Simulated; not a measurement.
Debugging a surface slab of Rh, space group Fm-3m (unnamed code's Python interface).

The cells in order, each with its output:

```python
import dft as az
from ase import Atoms
from ase.build import surface
import numpy as np
```

```python
params = {
    'cutoff': 25,
    'occupations': 'fermi_dirac',
    'functional': 'pbe',
    'max_iterations': 75,
}
```

```python
atoms = Atoms(
    ['Rh'],
    scaled_positions=[
        (0.0, 0.0, 0.0),
    ],
    cell=[
        (0.0, 1.89785, 1.89785),
        (1.89785, 0.0, 1.89785),
        (1.89785, 1.89785, 0.0),
    ],
    pbc=True,
)
# Miller indices count the vectors of the cell as typed
slab = surface(atoms, (0, 1, 0), 4, vacuum=6.0)
slab.pbc = True

print(slab.get_chemical_formula(), 'area {:.3f} A^2, cell height {:.2f} A'.format(np.linalg.norm(np.cross(slab.cell[0], slab.cell[1])), slab.cell[2, 2]))
```

    Rh4 area 6.239 A^2, cell height 18.57 A

```python
def prepared(structure):
    return (
        az.Crystal.from_ase(structure).calculation()
        .basis(params['cutoff'])
        .occupations(params['occupations'])
        .functional(params['functional'])
        .scf(max_iterations=params['max_iterations'])
    )
```

```python
setup = (
    prepared(slab)
    .kpoints(7, 7, 1)
    .electric_field(axis=3, dipole_correction=True)
    .relax(force_tolerance=0.03, max_steps=30)
)
out = setup.run(threads=1)
data = out.report
```

    Traceback (most recent call last):
      File "<cell 5>", line 7, in <module>
        out = setup.run(threads=1)
      ...
    dft.RefusalError: inconsistent input (basis.ecutwfc, kpoints): the smallest per-k basis holds n_pw = 15 plane waves (k-point 0, counted from 0 among those solved) but the deck needs at least 35 band(s) per channel, and no run solves more bands than the smallest per-k basis has plane waves; raise basis.ecutwfc until the smallest per-k basis, which caps the automatic band count, holds at least 35 plane waves

Find the fault and give the corrected session.

The fault: a cutoff meant in rydberg is read as eV, so the basis is far too small. The change:

```diff
--- before
+++ after
@@
 params = {
-    'cutoff': 25,
+    'cutoff': 510,
     'occupations': 'fermi_dirac',
```

The cells in order, each with its output:

(earlier cells as before)

**Cell 2**
```python
params = {
    'cutoff': 510,
    'occupations': 'fermi_dirac',
    'functional': 'pbe',
    'max_iterations': 75,
}
```

**Cell 3**
```python
atoms = Atoms(
    ['Rh'],
    scaled_positions=[
        (0.0, 0.0, 0.0),
    ],
    cell=[
        (0.0, 1.89785, 1.89785),
        (1.89785, 0.0, 1.89785),
        (1.89785, 1.89785, 0.0),
    ],
    pbc=True,
)
# Miller indices count the vectors of the cell as typed
slab = surface(atoms, (0, 1, 0), 4, vacuum=6.0)
slab.pbc = True

print(slab.get_chemical_formula(), 'area {:.3f} A^2, cell height {:.2f} A'.format(np.linalg.norm(np.cross(slab.cell[0], slab.cell[1])), slab.cell[2, 2]))
```
Output:
```text
Rh4 area 6.239 A^2, cell height 18.57 A
```

**Cell 4**
```python
def prepared(structure):
    return (
        az.Crystal.from_ase(structure).calculation()
        .basis(params['cutoff'])
        .occupations(params['occupations'])
        .functional(params['functional'])
        .scf(max_iterations=params['max_iterations'])
    )
```

**Cell 5**
```python
setup = (
    prepared(slab)
    .kpoints(7, 7, 1)
    .electric_field(axis=3, dipole_correction=True)
    .relax(force_tolerance=0.03, max_steps=30)
)
out = setup.run(threads=1)
data = out.report
```
Output:
```text
RunWarning: efield: at this solve's end the planar-averaged density reaches 5.75e-5 e/Å³ inside the ramp window [0.8962, 0.1038] (bound 1e-5 e/Å³), and -4.79e-5 e/Å³ on another of its planes; by the running means of the window's planes the mean density over a [...]
```

**Cell 6**
```python
sorted(key for key in data if key.endswith('_ev'))
```
Output:
```text
['energy_sigma0_ev', 'entropy_ts_ev', 'fermi_energy_ev', 'free_energy_ev', 'gap_by_band_count_ev',
 'harris_foulkes_ev', 'internal_energy_ev', 'lagrangian_above_aufbau_ev', 'lagrangian_ev',
 'lagrangian_sigma0_ev']
```

**Cell 7**
```python
print(f'slab free energy {data["free_energy_ev"]:.4f} eV, Fermi level {data["fermi_energy_ev"]:.3f} eV')
for key, value in data['work_function'].items():
    if isinstance(value, float):
        print(f'{key:34s} {value:12.5f}')

# two faces, so half the excess energy for each
bulk = prepared(atoms).kpoints(10, 10, 10).run(threads=1).report
excess = data['free_energy_ev'] - bulk['free_energy_ev'] * len(slab) / len(atoms)
area = np.linalg.norm(np.cross(slab.cell[0], slab.cell[1]))
print(f'mean surface energy {excess / (2 * area) * 16.02177:.3f} J/m^2 ({1000 * excess / (2 * area):.1f} meV/A^2)')
```
Output:
```text
slab free energy -25610.1641 eV, Fermi level 7.952 eV
ramp_position                           0.95000
ramp_width                              0.10000
amplitude_v_ang                         0.00000
dipole_field_v_ang                     -0.00000
dipole_moment_e_ang                    -0.00000
phi_plus_ev                             5.11083
phi_minus_ev                            5.11100
vacuum_level_plus_ev                   13.06262
vacuum_level_minus_ev                  13.06279
flatness_plus_ev_ang                    0.00503
flatness_minus_ev_ang                   0.00354
ramp_density_extremum_e_ang3            0.00005
ramp_density_minimum_e_ang3            -0.00004
ramp_density_bound_e_ang3               0.00001
ramp_density_effective_e_ang3           0.00004
plane_spacing_ang                       0.12899
mean surface energy 1.922 J/m^2 (119.9 meV/A^2)
```

**Cell 8**
```python
print('atom   z before  z after (A)')
for atom, site in zip(slab, out.lattice.sites):
    print(f'{atom.symbol:3s} {atom.z:9.3f} {site.position_ang[2]:9.3f}')
```
Output:
```text
atom   z before  z after (A)
Rh      6.000     5.993
Rh      8.191     8.182
Rh     10.383    10.392
Rh     12.574    12.581
```

What to keep in mind:
- Absolute energies stand on the zero of these potentials, so only differences at equal settings mean something. A total without «per atom» is that of the cell as typed.
- The density doesn't vanish in the vacuum (a short gap or a low cutoff), which blurs the vacuum level.
- For a metal this k-point mesh is coarse: on a finer one energies can move by several to tens of meV an atom and pressures by half a GPa or more, differences at one mesh by less.
- The relaxation stopped at 0.028 eV/Å, so the energy gained is a lower bound and displacements are uncertain.
- The zero of the levels is a convention of the potentials, so an absolute Fermi energy is no work function.
- A gap by band count of zero or less means overlapping bands, a metal, and at an odd count of electrons it is no gap at all.
- Of the deposited cell: the entry's cell lengths or inner coordinates differ somewhat from later room-temperature determinations.
- Levels are Kohn-Sham eigenvalues on this mesh, without spin-orbit coupling.
- Warnings are shown shortened and without file and line.
- The slab is thin and cut from the structure as given; a cut can leave two unlike or polar faces, and the surface energy is then their mean. Miller indices refer to the vectors of the cell as typed, and the lattice isn't relaxed for this functional, so relaxation and surface energy can hold strain.
- It ran for 9 s on 1 thread of Arm Neoverse V1 (shared host), peak memory 0.46 GiB.

(Lines on the test bed's own set-up are left out of the output.)
